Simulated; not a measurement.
Write the native input for the program that does the following.

| Item | Value |
| --- | --- |
| Task | relaxation of cell and atoms |
| Functional | PBE |
| Potentials or basis | built-in PAW |
| Cutoff | 420 eV (not typed: the program's choice for these potentials) |
| k mesh | 5 × 5 × 5 |
| Occupations | fermi-dirac, width 0.05 eV |
| Spin | no spin polarisation |

The system is Cu3N.

```
Cu N
1.0
     3.80700    0.00000    0.00000
     0.00000    3.80700    0.00000
     0.00000    0.00000    3.80700
Cu N
3 1
Direct
  0.00000 0.00000 0.50000
  0.00000 0.50000 0.00000
  0.50000 0.00000 0.00000
  0.00000 0.00000 0.00000
```

These files were run (other wordings do the same):

input.yaml

```yaml
crystal:
  lattice:
    - [3.807, 0.0, 0.0]
    - [0.0, 3.807, 0.0]
    - [0.0, 0.0, 3.807]
  atoms:
    - { symbol: Cu, position: [0.0, 0.0, 0.5] }
    - { symbol: Cu, position: [0.0, 0.5, 0.0] }
    - { symbol: Cu, position: [0.5, 0.0, 0.0] }
    - { symbol: "N", position: [0.0, 0.0, 0.0] }
hamiltonian:
  xc: pbe
  pseudopotentials: { kind: paw }
kpoints:
  mp_grid: { grid: [5, 5, 5] }
scf:
  occupations: { method: fermi_dirac, width: 0.05 }
output:
  forces: true
  stress: true
  eigenvalues: true
relax:
  f_tol: 0.01
  max_steps: 40
  cell: { stress_tol: 0.05 }
```

Potentials or basis: built-in PAW.

Command:

```bash
$ dft run input.yaml --threads 2 --pin off --max-ram 5632MiB --backend cpu --events-out ev --progress --plain --runs-dir out
```

Results of the run:

```json
{
  "Relaxed volume": "13.99 Å³/atom",
  "Relaxed cell": "a = 3.825 Å, b = 3.825 Å, c = 3.825 Å, α = 90.00°, β = 90.00°, γ = 90.00°",
  "Space group after relaxing (to 0.05 Å)": "Pm-3m (No. 221)",
  "Energy gained by relaxing": "1.1 meV/atom",
  "Ionic steps": "4",
  "Pressure after relaxing": "0.0 GPa",
  "Band gap on the k mesh": "1.33 eV, indirect (least direct gap 1.80 eV)"
}
```

Caveat: odd divisions of the mesh miss points on the zone boundary, where band edges often lie, so the gap on the mesh can be too wide; the plane-wave basis is chosen anew once the cell has moved, so the energies of steps on either side of that aren't comparable.

Run time: 6.1 s on 2 threads of Intel(R) Xeon(R) Platinum 8259CL CPU @ 2.50GHz (Skylake/Cascade Lake), on a shared host, peak memory 0.37 GiB.
